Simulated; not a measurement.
# Cs2LiIrC6N6, one structure, two calculations

Cell: a Materials Project structure (computed, not necessarily an observed phase), atoms as given.

Space group Fm-3m (No. 225); a = 10.8597 Å.

```
site  Wyckoff  site symmetry       x       y       z
  Cs       8c           -43m  0.7500  0.7500  0.7500
  Li       4b           m-3m  0.5000  0.5000  0.5000
  Ir       4a           m-3m  0.0000  0.0000  0.0000
   C      24e           4m.m  0.1862  0.5000  0.5000
   N      24e           4m.m  0.7057  0.5000  0.5000
```

One atom of each set is listed; the run and its k-mesh use a cell of 16 atoms with edges of 7.68, 7.68, 7.68 Å.

First run. Level of theory: DFT, PBE, plane waves and PAW, scalar-relativistic, 420 eV cutoff, Γ-centred 5×5×5 k-points, Fermi–Dirac smearing 0.05 eV.

```csv
site,V_zz (10²¹ V/m²),η
C,-4.77,0.00
N,-7.43,0.00
```

Second run. The same atoms and settings, except that the gradients are read without the response of the frozen cores to their surroundings (frozen_core: stored), which the first run includes.

(1) Given the first result, estimate the second.

Answers

(1) 

```json
{"site": "C", "V_zz": "-4.69", "η": "0.00", "change of V_zz": "+0.08"}
{"site": "N", "V_zz": "-7.43", "η": "0.00", "change of V_zz": "0.00"}
```

The largest change of V_zz is on C, from -4.77 to -4.69. In per cent, |V_zz| changes by -2 on C, 0 on N (all sites that start above 0.5). Sites without a gradient aren't listed.

The largest force is 0.4 eV/Å, so the atoms aren't at the calculated equilibrium and relaxing them would move these values. Without spin–orbit coupling the gradients at and beside Ir can be off by some per cent, at some sites by more.

Timing: of two timed runs behind this (inputs of 16 atoms), the shorter needed 25 s of wall time and the longer 30 s, on one thread of Arm Neoverse V1. Launch command: `dft run input.yaml --threads 1 --pin off --max-ram 2560MiB --backend cpu --events-out ev --progress --plain --runs-dir out`. The hosts were shared, so the times are rough. The program was a development build.
